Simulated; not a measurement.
**MgCN2: a line through a two-coordinate scan**

How does the energy of MgCN2 (R-3m, No. 166; 4 atoms in the cell) vary with volume per atom, at c/a of the conventional cell = 3.842?

Method: DFT PBEsol, scalar-relativistic, plane waves, PAW.

### 1 The system as given

Symmetry: R-3m, No. 166, trigonal system. The conventional cell has a = 3.262 Å, b = 3.262 Å, c = 14.146 Å, α = 90.00°, β = 90.00°, γ = 120.00°. Mg (site symmetry -3m) has 6 N at 2.20 Å as nearest neighbours. C (site symmetry -3m) is surrounded by 2 N at 1.23 Å. N (site symmetry 3m) is surrounded by 1 C at 1.23 Å.

Structure file:

```
CELL_PARAMETERS angstrom
1.63077 0.94153 4.71540
-1.63077 0.94153 4.71540
0.00000 -1.88305 4.71540
ATOMIC_POSITIONS crystal
Mg 0.00000 0.00000 0.00000
C 0.50000 0.50000 0.50000
N 0.41310 0.41310 0.41310
N 0.58690 0.58690 0.58690
```

It goes back to an entry of the Materials Project.

It is the result of an earlier relaxation at this level (volume 10.86 Å³/atom; gap on the mesh: 3.78 eV).

### 2 What is varied

The energy is mapped over volume and the cell's shape.

- volume per atom: 7 values from 9.56 to 12.16 Å³
- c/a of the conventional cell: 7 values from 3.616 to 5.203

Nothing else is relaxed (fractional coordinates fixed). Energies count from the relaxed crystal. Points are written as (first, second).

### 3 Grid point (9.56 Å³, 3.842)

The input, input.yaml:

```yaml
crystal:
  lattice:
    - [1.6272449106, 0.9394902872, 4.1675911821]
    - [-1.6272449106, 0.9394902872, 4.1675911821]
    - [0.0, -1.8789805744, 4.1675911821]
  atoms:
    - { symbol: Mg, position: [0.0, 0.0, 0.0] }
    - { symbol: C, position: [0.5, 0.5, 0.5] }
    - { symbol: "N", position: [0.4131014347, 0.4131014347, 0.4131014347] }
    - { symbol: "N", position: [0.5868985653, 0.5868985653, 0.5868985653] }
basis:
  ecutwfc: 520.0
kpoints:
  mp_grid: { grid: [9, 9, 9] }
hamiltonian:
  xc: pbesol
scf:
  occupations: { method: gaussian, width: 0.05 }
output:
  forces: true
  stress: true
  eigenvalues: true
  write_density: true
  write_potential: true
  elf: true
  volumetric_format: npy
```

Command:

```console
$ dft run input.yaml --threads 1 --pin off --max-ram 2048MiB --backend cpu --events-out ev --progress --plain --runs-dir out
```

Output:

```text
Warning: RAYON_NUM_THREADS=1 ignored (pool sized by the plan → 1); use --threads N
Engine: dft, aarch64-unknown-linux-gnu
Pseudopotentials: kind: paw
Pseudopotential: Mg, paw, valence charge 10, recommended cutoff 420 eV (normal), Mg.paw
Pseudopotential: C, paw, valence charge 4, recommended cutoff 420 eV (normal), C.paw
Pseudopotential: N, paw, valence charge 5, recommended cutoff 420 eV (normal), N.paw
Functional definition: PBEsol
  exchange = pbesol_x
  correlation = pbesol_c
Crystal: 4 atoms, lattice volume = 38.228 Å³
Basis set: ecut = 520 eV, 1005 PW (Γ), exchange–correlation on 72×72×72 points (8 copies of the dense FFT grid, shifted against one another)
Bands: 16, of which v1, the nominal top of the filled ones, is band 12 counted from 1 (11 counted from 0)
Symmetry: 12 space group operations
Space group: R-3m (ITA 166), of the structure as read, at distance tolerance 3.4e-5 Å
k-points: 85 of 729
Non-local potential: Mg, projectors of the file, l = 0: 3, l = 1: 2, l = 2: 1
Non-local potential: C, projectors of the file, l = 0: 2, l = 1: 2, l = 2: 1
Non-local potential: N, projectors of the file, l = 0: 2, l = 1: 2, l = 2: 1
PAW form: soft (Blöchl's): semilocal exchange-correlation on the pseudo side does not see the compensation charge
PAW frozen core: Mg, regenerated for the run's functional, and the local potential with it (the file was generated under x = pbe(κ = 0.804, μ = 0.2195149727645171), c = pbe(β = 0.06672455060314922))
PAW frozen core: C, regenerated for the run's functional, and the local potential with it (the file was generated under x = pbe(κ = 0.804, μ = 0.2195149727645171), c = pbe(β = 0.06672455060314922))
PAW frozen core: N, regenerated for the run's functional, and the local potential with it (the file was generated under x = pbe(κ = 0.804, μ = 0.2195149727645171), c = pbe(β = 0.06672455060314922))
PAW one-centre angular grid: Mg, 110 points (default); XC on 64 Gauss nodes
PAW one-centre angular grid: C, 110 points (default); XC on 64 Gauss nodes
PAW one-centre angular grid: N, 110 points (default); XC on 64 Gauss nodes
Initial density: superposition of atomic densities (neutral atoms: chi_scale 0, normalization atom), corrected by the library's trained network
Initial wavefunctions: pseudopotential atomic-orbital guess
Functional: x = pbesol(κ = 0.804, μ = 0.12345679012345678), c = pbesol(β = 0.046)
SCF iter   1: F=—  HF=-2915.628610 eV  |F-HF|=—  |Δ(HF+E_count)|=         —  Δρ=9.52e-3  dr2=3.22e-2  ethr=1.77e-3  ⟨swp⟩=5.9  Hψ=7191  notcnv=0
preconditioner: auto → none  [insulator: Δε(μ)=4.007 eV  Ē_g=15.775 eV  σ=0.050 eV  W_gap=1.00  n_scr=14 (ndim 8)  ℏωp=24.0 eV  f_vac=0.024  D(μ)=0.00/eV (n_scr^D=0)  ε∞_Penn≈3.3]
SCF iter   2: F=—  HF=-2915.621642 eV  |F-HF|=—  |Δ(HF+E_count)|=   6.97e-3  Δρ=2.41e-3  dr2=1.03e-3  ethr=1.34e-4  ⟨swp⟩=2.1  Hψ=2799  notcnv=0
SCF iter   3: F=—  HF=-2915.622236 eV  |F-HF|=—  |Δ(HF+E_count)|=   5.94e-4  Δρ=1.10e-3  dr2=1.65e-4  ethr=4.29e-6  ⟨swp⟩=2.0  Hψ=2280  notcnv=0
SCF iter   4: F=—  HF=-2915.622520 eV  |F-HF|=—  |Δ(HF+E_count)|=   2.84e-4  Δρ=4.90e-4  dr2=7.89e-5  ethr=6.89e-7  ⟨swp⟩=2.0  Hψ=2012  notcnv=0
SCF iter   5: F=—  HF=-2915.622532 eV  |F-HF|=—  |Δ(HF+E_count)|=   1.21e-5  Δρ=7.80e-5  dr2=8.20e-7  ethr=3.29e-7  ⟨swp⟩=2.0  Hψ=2027  notcnv=0
SCF iter   6: F=-2915.622535 eV  HF=-2915.622535 eV  |F-HF|=9.04e-8  |Δ(HF+E_count)|=   2.94e-6  Δρ=1.53e-5  dr2=2.95e-8  ethr=4.17e-10  ⟨swp⟩=11.3  Hψ=10722  notcnv=0
SCF 1 converged in 6 iterations: F = -2915.622535 eV  dr2 = 2.95e-8
SCF converged after 6 iterations
Free energy (F): -2915.622535 eV
Harris-Foulkes:  -2915.622535 eV  (|F-HF|=9.04e-8)
Internal energy: -2915.622535 eV  (E = F + TS)
E sigma→0 (E₀):  -2915.622535 eV
Fermi energy:    8.845044 eV
--- Per-component energies (eV) ---
  E_band       = -346.509174
  E_kinetic    = 451.587062
  E_local      = -2185.270306  (includes V_loc(G=0)·N_el)
  E_nonlocal   = 225.671232
  E_hartree    = 745.839674
  E_xc         = -199.310715
  E_vxc        = -253.388343  (∫ρ·V_xc dr)
  E_paw        = -626.174712  (= ΣΔE_a)
  E_vpaw       = -76.785400  (= ΣTr[D̂ρ^β])
  E_aug_tail   = 0.000028  (compensation charges beyond the density's cutoff)
  E_ewald      = -1328.100958
  E_core_change = 0.136160  (= ΣΔE_core)
  E_smearing   = -0.000000  (= −TS)
  E_closure    = 0.000000  (closes the sum)
  Σ components = -2915.622535   (vs F -2915.622535, Δ=0.00e0)
--- Forces (eV/Å), atoms counted from 1 ---
  atom   1  Mg    -0.00000000     0.00000000    -0.00000000
  atom   2  C      0.00000000    -0.00000000     0.00000000
  atom   3  N      0.00000000     0.00000000   -17.98766334
  atom   4  N     -0.00000000    -0.00000000    17.98766334
  max |Σ_I F_I| component: 7.11e-15 eV/Å
--- Stress (GPa, compression-positive) ---
        3.716974       0.000000       0.000000
        0.000000       3.716974      -0.000000
        0.000000      -0.000000     197.609331
  P = ⅓ Tr σ = 68.3478 GPa (683.478 kbar)
--- Band table (eV; the first three rows and the last of 85) ---
  k-point 0: bands = ["-66.1547", "-33.1659", "-33.0680", "-33.0680", "-12.9152", "-10.3634", "-1.0637", "1.6786", "1.6786", "3.8005", "6.0274", "6.0274", "11.0481", "15.0967", "16.3448", "16.3448"]
  k-point 1: bands = ["-66.1545", "-33.1654", "-33.0713", "-33.0687", "-12.8540", "-10.3525", "-0.9810", "1.4114", "1.6260", "3.7180", "5.8236", "5.9473", "11.5117", "15.5371", "15.7211", "16.3808"]
  k-point 2: bands = ["-66.1540", "-33.1641", "-33.0796", "-33.0707", "-12.6936", "-10.3246", "-0.8083", "0.8515", "1.4963", "3.4627", "5.4401", "5.7528", "12.6300", "14.4450", "16.4330", "16.4561"]
  k-point 84: bands = ["-66.1545", "-33.1660", "-33.0713", "-33.0687", "-12.6098", "-10.7478", "-0.3693", "1.1219", "1.3758", "3.1532", "6.5647", "6.7232", "11.3875", "14.6951", "15.0189", "16.5450"]
```

Run time: 4.7 s. Hardware: 1 thread of Arm Neoverse V2, shared host; peak memory 0.36 GiB.

Axes a, b and c in the maps are those of this run's conventional cell (a, b, c = 3.254, 3.254, 12.503 Å).

Density in the ac plane at y = 0.000 (fractional), which holds Mg and C and N.

Ten even steps from '0' (0.02 e/Å³) to '9' (31.39 e/Å³):
```
000000
000000
000000
000000
000000
000000
000000
100000
100000
000000
100000
100000
000000
000000
000000
000000
000000
000000
000000
910001
```
Columns run along a and rows up along c, over one cell in 6 and 20 even steps from the bottom left corner. Atoms in the plane (fractional): Mg at (0.00, 0.00), C at (1.00, 0.50), N at (1.00, 0.41), N at (1.00, 0.59).

ELF in the same plane.

Values, 12 rows by 6 columns:
```
0.02 0.10 0.59 0.69 0.59 0.10
0.01 0.04 0.26 0.41 0.26 0.04
0.01 0.11 0.59 0.76 0.59 0.11
0.67 0.41 0.06 0.04 0.06 0.41
0.03 0.72 0.58 0.05 0.58 0.72
0.01 0.47 0.26 0.01 0.26 0.47
0.03 0.72 0.58 0.05 0.58 0.72
0.67 0.41 0.06 0.04 0.06 0.41
0.01 0.11 0.59 0.76 0.59 0.11
0.01 0.04 0.26 0.41 0.26 0.04
0.02 0.10 0.59 0.69 0.59 0.10
0.18 0.35 0.05 0.09 0.05 0.35
```
Columns run along a and rows up along c, over one cell in 6 and 12 even steps from the bottom left corner. Atoms in the plane (fractional): Mg at (0.00, 0.00), C at (1.00, 0.50), N at (1.00, 0.41), N at (1.00, 0.59).

Both are smooth fields of the valence electrons: close to the nuclei they are not physical.

The highest ELF values outside the cores: 0.88 on the N–Mg line, 0.8 Å from N; 0.88 between the atoms, 0.6 Å from C; 0.88 beside N, off the lines to its neighbours, 0.7 Å from N.

On the map this point reads 676 meV/atom.

### 4 Point (9.99 Å³, 3.842)

input.yaml, as its differences from that of step 3:

```diff
@@ -2,5 +2,5 @@
   lattice:
-    - [1.6272449106, 0.9394902872, 4.1675911821]
-    - [-1.6272449106, 0.9394902872, 4.1675911821]
-    - [0.0, -1.8789805744, 4.1675911821]
+    - [1.6515131887, 0.953501584, 4.229745478]
+    - [-1.6515131887, 0.953501584, 4.229745478]
+    - [0.0, -1.9070031681, 4.229745478]
   atoms:
@@ -22,5 +22 @@
   eigenvalues: true
-  write_density: true
-  write_potential: true
-  elf: true
-  volumetric_format: npy
```

Command:

```console
$ dft run input.yaml --threads 1 --pin off --max-ram 2048MiB --backend cpu --events-out ev --progress --plain --runs-dir out
```

Output, cut to the lines that bear on the results:

```text
[...]
SCF converged after 6 iterations
Free energy (F): -2916.279757 eV
[...]
E sigma→0 (E₀):  -2916.279757 eV
Fermi energy:    8.316470 eV
[...]
--- Forces (eV/Å), atoms counted from 1 ---
  atom   1  Mg    -0.00000000     0.00000000    -0.00000000
  atom   2  C      0.00000000     0.00000000    -0.00000000
  atom   3  N      0.00000000     0.00000000   -15.32861357
  atom   4  N     -0.00000000    -0.00000000    15.32861357
[...]
--- Stress (GPa, compression-positive) ---
       -0.372189       0.000000       0.000000
        0.000000      -0.372189      -0.000000
        0.000000      -0.000000     160.963016
  P = ⅓ Tr σ = 53.4062 GPa (534.062 kbar)
--- Band table (eV; the first three rows and the last of 85) ---
  k-point 0: bands = ["-66.7957", "-33.8019", "-33.7096", "-33.7096", "-13.1535", "-10.6536", "-1.4081", "1.3554", "1.3554", "3.2742", "5.5802", "5.5802", "10.4243", "14.4286", "15.5132", "15.5132"]
[...]
```

Wall time 3.5 s (1 thread of Arm Neoverse V2, shared host); peak memory 0.36 GiB.

Energy on the map's scale: 511 meV/atom.

### 5 Grid point (10.43 Å³, 3.842)

input.yaml, as its differences from that of step 4:

```diff
@@ -2,5 +2,5 @@
   lattice:
-    - [1.6515131887, 0.953501584, 4.229745478]
-    - [-1.6515131887, 0.953501584, 4.229745478]
-    - [0.0, -1.9070031681, 4.229745478]
+    - [1.6751420225, 0.9671436976, 4.2902620719]
+    - [-1.6751420225, 0.9671436976, 4.2902620719]
+    - [0.0, -1.9342873953, 4.2902620719]
   atoms:
```

Command:

```console
$ dft run input.yaml --threads 1 --pin off --max-ram 2048MiB --backend cpu --events-out ev --progress --plain --runs-dir out
```

Output, cut to the lines that bear on the results:

```text
[...]
SCF converged after 6 iterations
Free energy (F): -2916.789514 eV
[...]
E sigma→0 (E₀):  -2916.789514 eV
Fermi energy:    7.831648 eV
[...]
--- Forces (eV/Å), atoms counted from 1 ---
  atom   1  Mg    -0.00000000     0.00000000    -0.00000000
  atom   2  C     -0.00000000     0.00000000     0.00000000
  atom   3  N      0.00000000     0.00000000   -12.95539660
  atom   4  N     -0.00000000    -0.00000000    12.95539660
[...]
--- Stress (GPa, compression-positive) ---
       -3.653700       0.000000       0.000000
        0.000000      -3.653700      -0.000000
        0.000000      -0.000000     129.810070
  P = ⅓ Tr σ = 40.8342 GPa (408.342 kbar)
--- Band table (eV; the first three rows and the last of 85) ---
  k-point 0: bands = ["-67.3990", "-34.4006", "-34.3135", "-34.3135", "-13.3664", "-10.9133", "-1.7253", "1.0603", "1.0603", "2.7920", "5.1680", "5.1680", "9.8446", "13.8093", "14.7435", "14.7435"]
[...]
```

Wall time 3.8 s (1 thread of Arm Neoverse V2, shared host); peak memory 0.36 GiB.

Energy on the map's scale: 384 meV/atom.

### 6 Grid point (10.86 Å³, 3.842)

input.yaml, as its differences from that of step 5:

```diff
@@ -2,5 +2,5 @@
   lattice:
-    - [1.6751420225, 0.9671436976, 4.2902620719]
-    - [-1.6751420225, 0.9671436976, 4.2902620719]
-    - [0.0, -1.9342873953, 4.2902620719]
+    - [1.6980760576, 0.980384669, 4.3489991937]
+    - [-1.6980760576, 0.980384669, 4.3489991937]
+    - [0.0, -1.960769338, 4.3489991937]
   atoms:
```

Command:

```console
$ dft run input.yaml --threads 1 --pin off --max-ram 2048MiB --backend cpu --events-out ev --progress --plain --runs-dir out
```

Output, cut to the lines that bear on the results:

```text
Warning: RAYON_NUM_THREADS=1 ignored (pool sized by the plan → 1); use --threads N
[...]
[... 5 set-up lines as earlier in the session ...]
[...]
Crystal: 4 atoms, lattice volume = 43.440 Å³
Basis set: ecut = 520 eV, 1169 PW (Γ), exchange–correlation on 72×72×72 points (8 copies of the dense FFT grid, shifted against one another)
Bands: 16, of which v1, the nominal top of the filled ones, is band 12 counted from 1 (11 counted from 0)
[... 1 set-up line as earlier in the session ...]
Space group: R-3m (ITA 166), of the structure as read, at distance tolerance 3.5e-5 Å
k-points: 85 of 729
[...]
SCF iter   6: F=-2917.173177 eV  HF=-2917.173177 eV  |F-HF|=4.99e-8  |Δ(HF+E_count)|=   3.44e-6  Δρ=1.14e-5  dr2=3.69e-8  ethr=4.17e-10  ⟨swp⟩=7.3  Hψ=7003  notcnv=0
[...]
SCF converged after 6 iterations
Free energy (F): -2917.173177 eV
[...]
E sigma→0 (E₀):  -2917.173177 eV
Fermi energy:    7.359318 eV
[...]
--- Forces (eV/Å), atoms counted from 1 ---
  atom   1  Mg    -0.00000000     0.00000000     0.00000000
  atom   2  C      0.00000000     0.00000000     0.00000000
  atom   3  N      0.00000000    -0.00000000   -10.84142343
  atom   4  N      0.00000000     0.00000000    10.84142343
[...]
--- Stress (GPa, compression-positive) ---
       -6.276053       0.000000       0.000000
        0.000000      -6.276053       0.000000
        0.000000       0.000000     103.344685
  P = ⅓ Tr σ = 30.2642 GPa (302.642 kbar)
--- Band table (eV; the first three rows and the last of 85) ---
  k-point 0: bands = ["-67.9657", "-34.9631", "-34.8806", "-34.8806", "-13.5557", "-11.1451", "-2.0175", "0.7915", "0.7915", "2.3507", "4.7888", "4.7888", "9.3058", "13.2358", "14.0320", "14.0320"]
[...]
```

Wall time 3.8 s (1 thread of Arm Neoverse V2, shared host); peak memory 0.36 GiB.

Energy on the map's scale: 288 meV/atom.

### 7 The run at (11.73 Å³, 3.842)

input.yaml, as its differences from that of step 6:

```diff
@@ -2,5 +2,5 @@
   lattice:
-    - [1.6980760576, 0.980384669, 4.3489991937]
-    - [-1.6980760576, 0.980384669, 4.3489991937]
-    - [0.0, -1.960769338, 4.3489991937]
+    - [1.7422055331, 1.0058628335, 4.4620206642]
+    - [-1.7422055331, 1.0058628335, 4.4620206642]
+    - [0.0, -2.011725667, 4.4620206642]
   atoms:
```

Command:

```console
$ dft run input.yaml --threads 1 --pin off --max-ram 2048MiB --backend cpu --events-out ev --progress --plain --runs-dir out
```

Output, cut to the lines that bear on the results:

```text
[...]
SCF converged after 6 iterations
Free energy (F): -2917.640649 eV
[...]
E sigma→0 (E₀):  -2917.640649 eV
Fermi energy:    6.498227 eV
[...]
--- Forces (eV/Å), atoms counted from 1 ---
  atom   1  Mg    -0.00000000    -0.00000000     0.00000000
  atom   2  C      0.00000000     0.00000000    -0.00000000
  atom   3  N      0.00000000     0.00000000    -7.24995179
  atom   4  N     -0.00000000    -0.00000000     7.24995179
[...]
--- Stress (GPa, compression-positive) ---
      -10.050432       0.000000       0.000000
        0.000000     -10.050432      -0.000000
        0.000000      -0.000000      61.337085
  P = ⅓ Tr σ = 13.7454 GPa (137.454 kbar)
--- Band table (eV; the first three rows and the last of 85) ---
  k-point 0: bands = ["-69.0068", "-35.9967", "-35.9224", "-35.9224", "-13.8759", "-11.5407", "-2.5405", "0.3185", "0.3185", "1.5692", "4.1121", "4.1121", "8.3274", "12.2028", "12.7543", "12.7543"]
[...]
```

It took 4 s on 1 thread of Arm Neoverse V2, shared host; peak memory 0.38 GiB.

That is 171 meV/atom from the zero.

### 8 Grid point (12.16 Å³, 3.842)

input.yaml, as its differences from that of step 7:

```diff
@@ -2,5 +2,5 @@
   lattice:
-    - [1.7422055331, 1.0058628335, 4.4620206642]
-    - [-1.7422055331, 1.0058628335, 4.4620206642]
-    - [0.0, -2.011725667, 4.4620206642]
+    - [1.7634343472, 1.0181192951, 4.5163904879]
+    - [-1.7634343472, 1.0181192951, 4.5163904879]
+    - [0.0, -2.0362385902, 4.5163904879]
   atoms:
```

Command:

```console
$ dft run input.yaml --threads 1 --pin off --max-ram 2048MiB --backend cpu --events-out ev --progress --plain --runs-dir out
```

Output, cut to the lines that bear on the results:

```text
Warning: RAYON_NUM_THREADS=1 ignored (pool sized by the plan → 1); use --threads N
[...]
[... 5 set-up lines as earlier in the session ...]
[...]
Crystal: 4 atoms, lattice volume = 48.652 Å³
Basis set: ecut = 520 eV, 1313 PW (Γ), exchange–correlation on 80×80×80 points (8 copies of the dense FFT grid, shifted against one another)
Bands: 16, of which v1, the nominal top of the filled ones, is band 12 counted from 1 (11 counted from 0)
[... 1 set-up line as earlier in the session ...]
Space group: R-3m (ITA 166), of the structure as read, at distance tolerance 3.7e-5 Å
k-points: 85 of 729
[...]
SCF iter   6: F=-2917.753818 eV  HF=-2917.753818 eV  |F-HF|=1.92e-8  |Δ(HF+E_count)|=   4.81e-6  Δρ=1.01e-5  dr2=3.80e-8  ethr=4.17e-10  ⟨swp⟩=7.3  Hψ=6996  notcnv=0
[...]
SCF converged after 6 iterations
Free energy (F): -2917.753818 eV
[...]
E sigma→0 (E₀):  -2917.753818 eV
Fermi energy:    6.109229 eV
[...]
--- Forces (eV/Å), atoms counted from 1 ---
  atom   1  Mg     0.00000000     0.00000000     0.00000000
  atom   2  C     -0.00000000     0.00000000     0.00000000
  atom   3  N     -0.00000000     0.00000000    -5.72584328
  atom   4  N      0.00000000    -0.00000000     5.72584328
[...]
--- Stress (GPa, compression-positive) ---
      -11.378475      -0.000000       0.000000
        0.000000     -11.378475       0.000000
        0.000000       0.000000      44.709396
  P = ⅓ Tr σ = 7.3175 GPa (73.175 kbar)
--- Band table (eV; the first three rows and the last of 85) ---
  k-point 0: bands = ["-69.4855", "-36.4722", "-36.4015", "-36.4015", "-14.0108", "-11.7097", "-2.7755", "0.1102", "0.1102", "1.2223", "3.8096", "3.8096", "7.8810", "11.7365", "12.1795", "12.1795"]
[...]
```

Run time: 4.4 s. Hardware: 1 thread of Arm Neoverse V2, shared host; peak memory 0.38 GiB.

Energy on the map's scale: 143 meV/atom.

### 9 The line in numbers

```
volume per atom (Å³)  step  energy (meV/atom)  slope (meV/atom per Å³)  pressure (GPa)  band gap on the k-mesh (eV)  largest force on an atom (eV/Å)
                9.56     3                676                     −427              68                         4.11                             18.0
                9.99     4                511                     −333              53                         4.05                             15.3
               10.43     5                384                     −255              41                         4.00                             13.0
               10.86     6                288                     −189              30                         3.89                             10.8
               11.29     –                218                     −133              21                         3.78                              8.9
               11.73     7                171                      −86              14                         3.66                              7.2
               12.16     8                143                      −46               7                         3.54                              5.7
```

Energies count from the relaxed crystal. Rows without a step come from runs not printed here or follow by symmetry. Slopes come from the forces (and the stress, where the cell changes), not from differences of energies.

Along this line the energy keeps falling to 12.16 Å³, the edge of the range. The highest point computed, at 9.56 Å³, lies 533 meV/atom above the lowest. This is one cut through a surface in two coordinates; the map's lowest point lies off it. A rigid map gives upper bounds: relaxing the other coordinates can only lower a point. 

These are semilocal Kohn-Sham gaps, which aren't the measured quantity.
